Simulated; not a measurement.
**Calculated gradients around a point defect for Al2O3 with arsenic replacing O**

Defect: arsenic replacing O, cell charge -1, 40 atoms; a supercell of Al2O3 (space group Pbcn) built from a Materials Project structure (computed, not necessarily an observed phase), with the ions relaxed around the defect (PBE).

Space group C2 (No. 5); a = 9.9708, b = 9.6939, c = 8.6673 Å, β = 125.11°.

```csv
site,Wyckoff,site symmetry,x,y,z
Al1,4c,1,0.4219,0.2489,0.6206
Al2,4c,1,0.9071,0.2527,0.6085
Al5,4c,1,0.2587,0.2344,0.8319
Al6,4c,1,0.8000,0.2578,0.8872
Al9,4c,1,0.3382,0.4942,0.4027
Al10,4c,1,0.8348,0.5093,0.3808
Al13,4c,1,0.4348,0.5047,0.1083
Al14,4c,1,0.9489,0.5010,0.1134
O17,4c,1,0.2487,0.3203,0.3484
O18,4c,1,0.7621,0.3257,0.3701
O21,4c,1,0.4104,0.6811,0.1628
O22,4c,1,0.3955,0.1686,0.1653
O25,4c,1,0.5045,0.4297,0.6489
O26,4c,1,0.0094,0.4273,0.6601
O29,4c,1,0.8394,0.5644,0.8279
O30,4c,1,0.8461,0.0815,0.8459
As,2a,2,0.5000,0.3268,0.0000
O34,2a,2,0.0000,0.3501,0.0000
O35,2b,2,0.5000,0.6532,0.5000
O36,2b,2,0.5000,0.1514,0.5000
O37,4c,1,0.7586,0.4076,0.9904
O39,4c,1,0.7503,0.6000,0.4974
```

One atom of each set is listed; the run and its k-mesh use a cell of 40 atoms with edges of 6.95, 8.67, 8.59 Å.

All values are calculated (DFT, PBE, plane waves and PAW, scalar-relativistic, 420 eV cutoff, Γ-centred 3×3×3 k-points, Fermi–Dirac smearing 0.01 eV, cell charge -1), not measured.

Conventions: |V_zz| ≥ |V_yy| ≥ |V_xx|, η = (V_xx − V_yy)/V_zz, C_Q = eQV_zz/h.

Moments used: Q(75As) = 311.0 mb; Q(27Al) = 146.6 mb; Q(17O) = -25.58 mb.

The last gradient column comes from a run on the pure host: its own cell of 20 atoms at the same lattice, PBE, 4×5×5 k-points, ions relaxed with PBE. Small differences can come from the two k-meshes.

Task: What gradients do the nuclei at and around the defect feel?

Result: The run is not spin-polarised.

```tsv
site	atoms alike	distance (Å)	V_zz (10²¹ V/m²)	η	C_Q (MHz)	V_zz (η) in the pure host
As	1	0.00	4.23	0.60	31.8	O -2.93 (0.30)
Al5	2	2.16	-4.99	0.00	-17.7	1.29 (0.68)
Al13	2	2.23	-4.05	0.44	-14.3	1.29 (0.68)
O22	2	2.68	-7.82	0.16	4.84	-3.93 (0.22)
O18	2	2.73	-3.93	0.61	2.43	-3.93 (0.22)
O37	2	2.74	3.96	0.58	-2.45	-2.93 (0.30)
O30	2	2.81	2.84	0.95	-1.76	-3.93 (0.22)
O29	2	2.92	-5.89	0.97	3.64	-3.93 (0.22)
Al1	2	3.01	1.32	0.68	4.68	1.29 (0.68)
O25	2	3.23	-2.77	0.75	1.71	-3.93 (0.22)
Al14	2	3.43	2.14	0.84	7.58	1.29 (0.68)
Al10	2	3.53	1.23	0.78	4.35	1.29 (0.68)
Al9	2	4.52	1.54	0.33	5.46	1.29 (0.68)
O17	2	4.68	-3.49	0.09	2.16	-3.93 (0.22)
```

The nearest sites are listed, then the nearest (where missing) and the farthest of each element: 14 of 22 sites, with |V_zz| up to 3.88 on the others.

Against the pure host, among the host's own atoms, the gradient tensor moves most on Al5 at 2.16 Å, by 4.52 along its most changed direction (V_zz from 1.29 to -4.99, now along another axis); on O17, the farthest listed (4.68 Å), it moves by 1.02. On Al5, Al13, O37 and O30 the largest value lies along another axis than in the host, so the two V_zz can't be compared directly.

The impurity has 4 Al at 2.16–2.23 Å; also 2 Al at 3.01 Å.

The defect repeats with the cell of 40 atoms, so it feels its images. Al9 and O17 lie about as near to a second image as to the first, so V_zz and η there (zeros too) aren't those beside a lone defect. The relaxation keeps the site symmetry 2 of the start, so the impurity can move only along its axis; a start off the site could end lower. A uniform background compensates the cell's charge. The cell keeps the host's lattice, and with the defect in it the PBE pressure is 14 GPa (in a charged cell this depends on the convention for the mean potential). Where η is near 1 the sign of V_zz means little.

Time and hardware: of two timed runs behind this (inputs of 20 to 40 atoms), the shorter needed 9.7 s of wall time and the longer 6.7 min, on 1 to 4 threads of Arm Neoverse V1 or Arm Neoverse V2. Launch command of the longer: `dft run input.yaml --threads 1 --pin off --max-ram 3072MiB --backend cpu --events-out ev --progress --plain --runs-dir out`. The machines were shared, so the times are rough. The program was a development build.
